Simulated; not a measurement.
The system is ScF3.

```
CELL_PARAMETERS angstrom
4.01245 0.00000 0.00000
0.00000 4.01245 0.00000
0.00000 0.00000 4.01245
ATOMIC_POSITIONS crystal
Sc 0.00000 0.00000 0.00000
F 0.00000 0.00000 0.50000
F 0.00000 0.50000 0.00000
F 0.50000 0.00000 0.00000
```

Base run:

- Program: an electronic-structure code
- Functional: PBE
- Potentials or basis: all-electron LAPW, scalar-relativistic
- Cutoff: 355 eV (chosen from the basis error)
- Basis error allowed: 0.002 eV/atom
- k mesh: 5 × 5 × 5
- Occupations: fermi-dirac, width 0.03 eV
- Spin: no spin polarisation

Its results: band gap on the k mesh 6.40 eV, indirect (least direct gap 6.87 eV); pressure 3.7 GPa.

Question: The run is repeated on the same cell with these changes: k mesh from 5 × 5 × 5 to 4 × 4 × 4. What comes out?

Answer: Band gap on the k mesh 6.34 eV, indirect (least direct gap 6.87 eV); pressure 3.7 GPa.

Caveats: an odd mesh through Γ misses points on the zone boundary, where band edges often lie (some runs).

Cost: of two timed runs behind this (PBE single point; inputs of 4 atoms), the shorter took 1.9 s of wall time and the longer 2.4 s, on 2 threads of Intel Xeon 6975P-C (Granite Rapids). The hosts were shared, so the times are rough. The program was a development build.
